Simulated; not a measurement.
Crystal: SbAs.

```
Sb As
1.0
     2.03271    1.17359    3.71659
    -2.03271    1.17359    3.71659
     0.00000   -2.34718    3.71659
Sb As
1 1
Direct
  0.77090 0.77090 0.77090
  0.22910 0.22910 0.22910
```

The cell is a database's computed one.

- Program: an electronic-structure code
- Task: relaxation of cell and atoms
- Functional: PBEsol
- Dispersion: D4
- Potentials or basis: all-electron LAPW, scalar-relativistic
- Basis error allowed: 0.001 eV/atom
- k mesh: 8 × 8 × 8
- Occupations: fermi-dirac, width 0.05 eV
- Spin: no spin polarisation

At the start: volume 26.60 Å³/atom.

Question: How do energy, volume and symmetry change on relaxing?

Answer: Over 7 steps the energy falls by 34.3 meV/atom and the volume is 24.21 Å³/atom (-9.0 %); space group R3m (No. 160, to 0.05 Å).

The path:
```csv
step,energy change (eV),largest force (eV/Å),volume (Å³)
1,0.0000,0.0985,53.20
2,-0.0511,0.0186,47.30
3,-0.0655,0.0268,48.63
4,-0.0678,0.0296,48.50
5,-0.0686,0.0037,48.46
6,-0.0686,0.0030,48.41
7,-0.0687,0.0030,48.41
```

Final structure:
```cif
data_structure
_symmetry_space_group_name_H-M 'P 1'
_symmetry_Int_Tables_number 1
_cell_length_a 4.1549
_cell_length_b 4.1549
_cell_length_c 4.1549
_cell_angle_alpha 58.017
_cell_angle_beta 58.017
_cell_angle_gamma 58.017
_cell_volume 48.41
loop_
_atom_site_label
_atom_site_type_symbol
_atom_site_fract_x
_atom_site_fract_y
_atom_site_fract_z
_atom_site_occupancy
Sb1 Sb 0.76491 0.76491 0.76491 1
As1 As 0.23509 0.23509 0.23509 1
```

Cost: the PBEsol+D4 cell relaxation behind this (2 atoms in its input) took 5.8 min of wall time on one thread of Intel Xeon at 2.5 GHz (Skylake/Cascade Lake), with a peak memory of 0.42 GiB. Command: `dft run input.yaml --threads 1 --pin off --max-ram 3072MiB --backend cpu --events-out ev --progress --plain --runs-dir out`. The host was shared with other jobs. The program was a development build.
